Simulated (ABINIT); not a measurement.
YbP:

```
Yb P
1.0
     0.00000    2.77575    2.77575
     2.77575    0.00000    2.77575
     2.77575    2.77575    0.00000
Yb P
1 1
Direct
  0.50000 0.50000 0.50000
  0.00000 0.00000 0.00000
```

* Program: ABINIT 10.8.3 (patched build)
* Task: relaxation of cell and atoms
* Functional: LDA
* Potentials or basis: JTH PAW LDA v2.0
* Cutoff: 544 eV
* k mesh: 6 × 6 × 6
* Occupations: fermi-dirac, width 0.05 eV
* Spin: collinear spin, ferromagnetic start
* Starting moments: [1.0, 0.0] μB

At the start: pressure -2.6 GPa; volume 21.39 Å³/atom.

Question: How do energy, volume and symmetry change on relaxing?

Answer: Over 4 steps the energy falls by 5.9 meV/atom and the volume is 20.68 Å³/atom (-3.3 %); space group Fm-3m (No. 225, to 0.05 Å); moment 0.00 μB per cell.

Step by step:
```csv
step,energy change (eV),largest force (eV/Å),pressure (GPa),volume (Å³)
1,0.0000,0.0000,-2.59,42.77
2,-0.0048,0.0000,-2.01,42.44
3,-0.0118,0.0000,0.10,41.30
4,-0.0118,0.0000,0.00,41.35
```

Final structure:
```yaml
crystal:
  lattice:
    - [0.00000, 2.74468, 2.74468]
    - [2.74468, 0.00000, 2.74468]
    - [2.74468, 2.74468, 0.00000]
  atoms:
    - { symbol: Yb, position: [0.50000, 0.50000, 0.50000] }
    - { symbol: P, position: [0.00000, 0.00000, 0.00000] }
```

Caveat: small starting moments can end in a higher magnetic state in this program; without U or exact exchange the f levels are misplaced, which can close gaps and shift moments and volumes.

The LDA cell relaxation behind this (2 atoms in its input) took 6.6 min of wall time on one thread of Arm Neoverse V1. Command: `abinit run.abi > log 2>&1`. The host was shared with other jobs, which can slow a run.
